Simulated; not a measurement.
## Strain and the gap of AlGaN₂ (P3m1)

AlGaN₂ (P3m1) from a database structure, relaxed with r2SCAN. Space group P3m1 (No. 156), trigonal; a = 3.143 Å, c = 5.093 Å in the conventional setting, 10.90 Å³ an atom. Al has 4 N at 1.89–1.90 Å; Ga has 4 N at 1.93–1.96 Å; N has 3 Al at 1.90 Å and 1 Ga at 1.96 Å; N has 1 Al at 1.89 Å and 3 Ga at 1.93 Å.

The axes x, y and z are those of this cell:
```
CELL_PARAMETERS angstrom
3.14342 0.00000 0.00000
-1.57171 2.72229 0.00000
0.00000 0.00000 5.09298
ATOMIC_POSITIONS crystal
Al 0.00000 0.00000 0.99933
Ga 0.66667 0.33333 0.49733
N 0.66667 0.33333 0.11218
N 0.00000 0.00000 0.62757
```

Unstrained: PBE gives a direct gap of 2.895 eV at Γ. With r2SCAN the gap is 3.395 eV and direct, at Γ. With HSE06 the gap is 4.211 eV and direct, at Γ. Meshes: PBE 12×12×6, r2SCAN 12×12×6, HSE06 6×6×4. Strains are changes of length per length, and xy shears are angles. After each strain the atoms were relaxed again with r2SCAN within the symmetry that the strain leaves, so tilts or polar shifts that break it weren't tested; points keep the names that they have in the unstrained zone. The values are computed, spin-unpolarised, and not measurements.

Changes of the least gap in eV (an overlap counts as a negative gap):

| strain | volume change (%) | space group | PBE | r2SCAN | HSE06 | energy rise, r2SCAN (meV/atom) |
| --- | --- | --- | --- | --- | --- | --- |
| isotropic -4.21 % on every length | -12.1 | P3m1 | +0.934 | +0.981 | +1.051 | 126.4 |
| biaxial +4.3 % in x and y, z held | +8.8 | P3m1 | -0.669 | -0.703 | -0.730 | 59.3 |
| xy shear, engineering strain (angle) -5.14 % | -0.1 | P1 | -0.194 | -0.198 | -0.193 | 11.2 |
| uniaxial +1.36 % along y | +1.4 | Cm | -0.119 | -0.125 | -0.130 | 2.4 |

Isotropic -4.21 % on every length. HSE06: the gap goes from 4.211 to 5.262 eV (+1.051 eV); with r2SCAN the top three valence levels at Γ, grouped 2+1 from the top over 127 meV, become 2+1 over 203 meV. Stress change with r2SCAN, compression positive: xx +34.53, yy +34.53, zz +33.59 GPa. For HSE06, dE_g/d ln V = -8.1 eV over this step.

Biaxial +4.3 % in x and y, z held. HSE06: the gap goes from 4.211 to 3.481 eV (-0.730 eV); least and direct gap lie within 0.04 eV, so its kind isn't settled; with r2SCAN the top three valence levels at Γ, grouped 2+1 from the top over 127 meV, become 1+2 over 153 meV. Stress change with r2SCAN, compression positive: xx -18.44, yy -18.44, zz -6.79 GPa.

Xy shear, engineering strain (angle) -5.14 %. HSE06: the gap goes from 4.211 to 4.018 eV (-0.193 eV); with r2SCAN the top three valence levels at Γ, grouped 2+1 from the top over 127 meV, become 1+1+1 over 353 meV. Stress change with r2SCAN, compression positive: xx -0.32, yy +0.50, zz -0.16, xy +6.41, xz +0.10 GPa.

Uniaxial +1.36 % along y, other directions held. HSE06: the gap goes from 4.211 to 4.081 eV (-0.130 eV); with r2SCAN the top three valence levels at Γ, grouped 2+1 from the top over 127 meV, become 1+1+1 over 117 meV. Stress change with r2SCAN, compression positive: xx -1.73, yy -5.13, zz -1.30, yz +0.02 GPa.

The meshes of the hybrids are coarse, so their gaps aren't converged to the digits shown.

The splittings at Γ are without spin-orbit coupling, which regroups them where it is of like size or larger.

Wall time of the runs with 4 atoms in the input: PBE single point (5 runs), 2.9 to 13 s each; r2SCAN single point (5 runs), 6.3 to 33 s each; HSE06 single point (5 runs), 40 to 96 s each. They ran on 4 threads of Intel Xeon at 2.7 GHz. Launch command: `dft run input.yaml --threads 4 --pin off --max-ram 4608MiB --backend cpu --events-out ev --progress --plain --runs-dir out`. The times give a sense of scale, and aren't a controlled comparison. The hosts were shared with other jobs. The program was a development build.
